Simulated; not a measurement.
# Run on FeNi (P4/mmm) — collinear moments without spin–orbit coupling

Method: DFT, LDA, all-electron LAPW, scalar-relativistic.

Command: `dft run input.yaml --threads 3 --pin off --max-ram 6144MiB --backend cpu --events-out ev --progress --plain --runs-dir out`

```yaml
crystal:
  lattice:
    - [2.533, 0.0, 0.0]
    - [0.0, 2.533, 0.0]
    - [0.0, 0.0, 3.582]
  atoms:
    - { symbol: Fe, position: [0.0, 0.0, 0.0], spin: 2.6 }
    - { symbol: Ni, position: [0.5, 0.5, 0.5], spin: 0.7 }
magnetization:
  spin_polarized: true
kpoints:
  mp_grid: { grid: [11, 11, 8] }
scf:
  occupations: { method: fermi_dirac, width: 0.025 }
  convergence: { dr2_threshold: 1.0e-09 }
  lower_state_search: "off"
hamiltonian:
  xc: lda
  pseudopotentials: { kind: all_electron, lapw: { basis_error: 2.5e-05 } }
output:
  eigenvalues: false
checkpoint:
  write: state
  compress: false
  write_every: 100000
```

Log:

```
settings of this run that can trade accuracy for cost: output.eigenvalues: false. Do not mix this run's numbers with those of runs without the same settings; the input reference describes each key
LAPW: plane waves up to 10.595 Å⁻¹, error target 2.5e-5 eV per atom; small_component_spin mean_spin; Fe in spheres of 1.266 Å, 16 of its electrons in bands, Dirac shells []; Ni in spheres of 1.266 Å, 18 of its electrons in bands, Dirac shells [] (how accurate: hamiltonian.pseudopotentials.lapw.basis_error, Limitations)
Engine: dft
Pseudopotentials: kind: all_electron
Pseudopotential: Fe, LAPW, valence charge 16, lapw/all_electron/scalar/gaussian/Fe, Koelling and Harmon's equation, gaussian nucleus
Pseudopotential: Ni, LAPW, valence charge 18, lapw/all_electron/scalar/gaussian/Ni, Koelling and Harmon's equation, gaussian nucleus
Functional definition: SPW92
  exchange = slater_x
  correlation = pw_c
Crystal: 2 atoms, lattice volume = 22.982 Å³
Basis set: ecut = 427.66340710083705 eV, 481 PW (Γ), exchange–correlation at level 2
Bands: 23, of which v1, the nominal top of the filled ones, is band 17 counted from 1 (16 counted from 0)
Symmetry: 16 space group operations
Space group: P4/mmm (ITA 123), of the structure as read, at distance tolerance 2.8e-5 Å
Magnetic group: BNS 123.339 (UNI 999), of the structure as read, at distance tolerance 2.8e-5 Å
k-points: 105 of 968
Non-local potential: Fe, projectors of the file, none
Non-local potential: Ni, projectors of the file, none
Initial density: superposition of atomic densities (chi_scale 0.1, normalization cell)
Starting moments: Σ|m| = 3.3 μB on 2 of 2 sites
Initial wavefunctions: plane waves of lowest kinetic energy (no species holds an atomic orbital)
Functional: x = slater, c = lda
iter 1 solved again at ethr=1.56e-3 eV; its pass at ethr=1.00e-1 eV (dr2=5.29e-1 eV) is discarded
SCF iter   1: F=—  HF=-75890.277924 eV  |F-HF|=—  |Δ(HF+E_count)|=         —  Δρ=2.97e-2 (↑8.07e-3 ↓2.97e-2)  dr2=5.29e-1  dr2_m=2.94e-2  M=3.159 μB ∫|m|=3.238 μB  β_m=0.30  ethr=1.56e-3  ⟨swp⟩=2.1  Hψ=33721  notcnv=0
preconditioner: auto → none  [metal: Δε(μ)=0.008 eV  Ē_g=9.128 eV  σ=0.025 eV  W_gap=0.08  n_scr=6 (ndim 8)  ℏωp=32.9 eV  f_vac=0.000  D(μ)=2.09/eV (n_scr^D=28)  sad-step TF]
SCF iter   2: F=—  HF=-75891.250317 eV  |F-HF|=—  |Δ(HF+E_count)|=   9.72e-1  Δρ=9.58e-2 (↑2.67e-2 ↓9.58e-2)  dr2=6.81e0  dr2_m=2.67e-1  M=2.948 μB ∫|m|=3.036 μB  β_m=0.30  ethr=1.56e-3  ⟨swp⟩=2.2  Hψ=14553  notcnv=0  defer=1
iter 3 solved again at ethr=1.02e-4 eV; its pass at ethr=1.56e-3 eV (dr2=3.46e-2 eV) is discarded
SCF iter   3: F=—  HF=-75890.163903 eV  |F-HF|=—  |Δ(HF+E_count)|=    1.09e0  Δρ=1.52e-2 (↑6.34e-3 ↓1.52e-2)  dr2=3.46e-2  dr2_m=2.28e-2  M=3.135 μB ∫|m|=3.252 μB  β_m=0.30  ethr=1.02e-4  ⟨swp⟩=2.0  Hψ=24636  notcnv=0
SCF iter   4: F=—  HF=-75890.174401 eV  |F-HF|=—  |Δ(HF+E_count)|=   1.05e-2  Δρ=8.85e-3 (↑5.48e-3 ↓8.85e-3)  dr2=4.87e-3  dr2_m=1.03e-2  M=3.152 μB ∫|m|=3.285 μB  β_m=0.30  ethr=1.02e-4  ⟨swp⟩=2.0  Hψ=13601  notcnv=0
SCF iter   5: F=—  HF=-75890.185284 eV  |F-HF|=—  |Δ(HF+E_count)|=   1.09e-2  Δρ=6.40e-3 (↑6.40e-3 ↓2.68e-3)  dr2=7.28e-3  dr2_m=4.05e-3  M=3.168 μB ∫|m|=3.313 μB  β_m=0.30  ethr=1.43e-5  ⟨swp⟩=2.0  Hψ=13938  notcnv=0
SCF iter   6: F=—  HF=-75890.189583 eV  |F-HF|=—  |Δ(HF+E_count)|=         —  Δρ=5.32e-3 (↑4.15e-3 ↓5.32e-3)  dr2=5.67e-4  dr2_m=4.71e-3  M=3.176 μB ∫|m|=3.332 μB  β_m=0.30  ethr=1.43e-5  ⟨swp⟩=2.0  Hψ=13308  notcnv=0
the basis was enlarged: its passes take 4.7 MiB over the memory plan, 3 of 3 planned eigensolver slots
SCF iter   7: F=—  HF=-75890.193947 eV  |F-HF|=—  |Δ(HF+E_count)|=   4.36e-3  Δρ=4.05e-3 (↑3.61e-3 ↓4.05e-3)  dr2=8.82e-5  dr2_m=3.09e-3  M=3.188 μB ∫|m|=3.353 μB  β_m=0.30  ethr=1.67e-6  ⟨swp⟩=2.0  Hψ=13307  notcnv=0
SCF iter   8: F=—  HF=-75890.196779 eV  |F-HF|=—  |Δ(HF+E_count)|=   2.83e-3  Δρ=3.39e-3 (↑2.97e-3 ↓3.39e-3)  dr2=8.23e-5  dr2_m=2.13e-3  M=3.197 μB ∫|m|=3.368 μB  β_m=0.30  ethr=2.59e-7  ⟨swp⟩=2.1  Hψ=13333  notcnv=0
Mixer restart at iter 8: flushing history
spin-set hold released at iteration 8 (site moments contracting): the magnetisation degrees of freedom join the quasi-Newton model from the next iteration; the mixer history was flushed
SCF iter   9: F=—  HF=-75890.198728 eV  |F-HF|=—  |Δ(HF+E_count)|=   1.95e-3  Δρ=2.72e-3 (↑2.72e-3 ↓1.95e-3)  dr2=4.03e-4  dr2_m=1.13e-3  M=3.204 μB ∫|m|=3.380 μB  β_m=0.65  ethr=2.42e-7  ⟨swp⟩=2.2  Hψ=13348  notcnv=0
SCF iter  10: F=—  HF=-75890.361139 eV  |F-HF|=—  |Δ(HF+E_count)|=   1.62e-1  Δρ=2.79e-2 (↑9.33e-3 ↓2.79e-2)  dr2=6.45e-1  dr2_m=1.83e-2  M=3.205 μB ∫|m|=3.386 μB  β_m=0.17  ethr=2.42e-7  ⟨swp⟩=3.7  Hψ=17712  notcnv=0  recentre
SCF iter  11: F=—  HF=-75890.201019 eV  |F-HF|=—  |Δ(HF+E_count)|=   1.60e-1  Δρ=1.35e-3 (↑1.35e-3 ↓1.31e-3)  dr2=7.15e-6  dr2_m=3.73e-4  M=3.215 μB ∫|m|=3.402 μB  β_m=0.30  ethr=2.42e-7  ⟨swp⟩=3.7  Hψ=17612  notcnv=0
SCF iter  12: F=—  HF=-75890.201863 eV  |F-HF|=—  |Δ(HF+E_count)|=   8.44e-4  Δρ=2.01e-4 (↑2.01e-4 ↓1.23e-4)  dr2=7.92e-6  dr2_m=4.74e-6  M=3.226 μB ∫|m|=3.425 μB  β_m=0.36  ethr=2.10e-8  ⟨swp⟩=3.0  Hψ=15198  notcnv=0
SCF iter  13: F=—  HF=-75890.201882 eV  |F-HF|=—  |Δ(HF+E_count)|=   1.96e-5  Δρ=9.17e-5 (↑8.41e-5 ↓9.17e-5)  dr2=4.11e-7  dr2_m=1.48e-6  M=3.226 μB ∫|m|=3.424 μB  β_m=0.48  ethr=2.10e-8  ⟨swp⟩=2.0  Hψ=13307  notcnv=0
SCF iter  14: F=—  HF=-75890.201890 eV  |F-HF|=—  |Δ(HF+E_count)|=   7.87e-6  Δρ=4.14e-5 (↑4.14e-5 ↓2.85e-5)  dr2=3.76e-7  dr2_m=1.98e-7  M=3.226 μB ∫|m|=3.423 μB  β_m=0.42  ethr=1.21e-9  ⟨swp⟩=3.0  Hψ=14719  notcnv=0
SCF iter  15: F=—  HF=-75890.201890 eV  |F-HF|=—  |Δ(HF+E_count)|=   1.76e-7  Δρ=1.51e-5 (↑7.77e-6 ↓1.51e-5)  dr2=4.73e-8  dr2_m=2.52e-8  M=3.226 μB ∫|m|=3.423 μB  β_m=0.59  ethr=1.11e-9  ⟨swp⟩=2.3  Hψ=13360  notcnv=0
SCF iter  16: F=—  HF=-75890.201890 eV  |F-HF|=—  |Δ(HF+E_count)|=   1.00e-7  Δρ=9.36e-6 (↑4.90e-6 ↓9.36e-6)  dr2=7.59e-8  dr2_m=3.17e-9  M=3.226 μB ∫|m|=3.423 μB  β_m=0.77  ethr=1.39e-10  ⟨swp⟩=2.0  Hψ=13305  notcnv=0
SCF iter  17: F=—  HF=-75890.201890 eV  |F-HF|=—  |Δ(HF+E_count)|=   7.99e-9  Δρ=6.63e-6 (↑1.26e-6 ↓6.63e-6)  dr2=2.91e-8  dr2_m=1.53e-9  M=3.226 μB ∫|m|=3.423 μB  β_m=0.79  ethr=1.39e-10  ⟨swp⟩=2.0  Hψ=13305  notcnv=0
SCF iter  18: F=—  HF=-75890.201890 eV  |F-HF|=—  |Δ(HF+E_count)|=   5.60e-9  Δρ=1.28e-6 (↑4.36e-7 ↓1.28e-6)  dr2=1.43e-9  dr2_m=4.17e-11  M=3.226 μB ∫|m|=3.423 μB  β_m=0.87  ethr=8.56e-11  ⟨swp⟩=2.0  Hψ=13305  notcnv=0
SCF iter  19: F=-75890.201890 eV  HF=-75890.201890 eV  |F-HF|=1.46e-11  |Δ(HF+E_count)|=  1.60e-10  Δρ=7.81e-8 (↑2.91e-8 ↓7.81e-8)  dr2=2.94e-12  dr2_m=3.20e-13  M=3.226 μB ∫|m|=3.423 μB  ethr=4.20e-12  ⟨swp⟩=2.0  Hψ=13305  notcnv=0
SCF 1 converged in 19 iterations: F = -75890.201890 eV  dr2 = 2.94e-12
SCF converged after 19 iterations
Magnetization: 3.2260 μB (18.6130 up, 15.3870 down)
Absolute magnetization: 3.4234 μB (∫|ρ↑−ρ↓|)
Spin contamination: 0.0606 ħ² per cell (⟨S²⟩ above its minimum at these occupations)
Per-site moments (μB) at R_I (Å): [(2.630305263581503, 1.266428227250224), (0.6420238595403127, 1.2664999811276765)]
Free energy (F): -75890.201890 eV
Harris-Foulkes:  -75890.201890 eV  (|F-HF|=1.46e-11)
Internal energy: -75890.197812 eV  (E = F + TS)
E sigma→0 (E₀):  -75890.199851 eV
Entropy (-TS):   -0.004078 eV (-2.039 meV/atom)
Fermi energy:    17.489862 eV
--- Per-component energies (eV) ---
  E_band       = -520.238341
  E_kinetic    = 76986.222158
  E_xc         = -3123.484842
  E_electrostatic = -149752.935128  (all electrons and nuclei)
  E_smearing   = -0.004078  (= −TS)
  E_closure    = 0.000000  (closes the sum)
  E_atoms      = -75871.839046  (free atoms, spherical and without spin; not in F)
  Σ components = -75890.201890   (vs F -75890.201890, Δ=0.00e0)
  Basis errors (estimates in eV, not in F): energy 5.2e-6 per atom: plane waves 3.8e-6 (2.0e-6 summed), levels above the bands 2.1e-168, relativity 3.0e-9, radial functions 1.3e-6, core shells 2.0e-9; eigenvalues (radial functions only) 5.2e-8; not estimated: angular momenta, meshes, grids; target (lapw.basis_error) 2.5e-5; muffin-tin radii Fe 1.266 Å, Ni 1.266 Å
settings of this run that can trade accuracy for cost: output.eigenvalues: false. Do not mix this run's numbers with those of runs without the same settings; the input reference describes each key
```

Site moments (μB): Fe1 2.63, Ni2 0.64. Cell moment 3.23 μB.

The magnetic group in the log treats spin as a scalar label, without spin–orbit coupling.

The runs typed with the search for lower states off end where their start leads. None of this fixes the real material's magnetic order: only patterns that fit the cell were computed, at zero temperature, with a functional that can overstate moments.

It took 56 s on 3 threads of Arm Neoverse V1, on a shared host, peak memory 1 GiB.
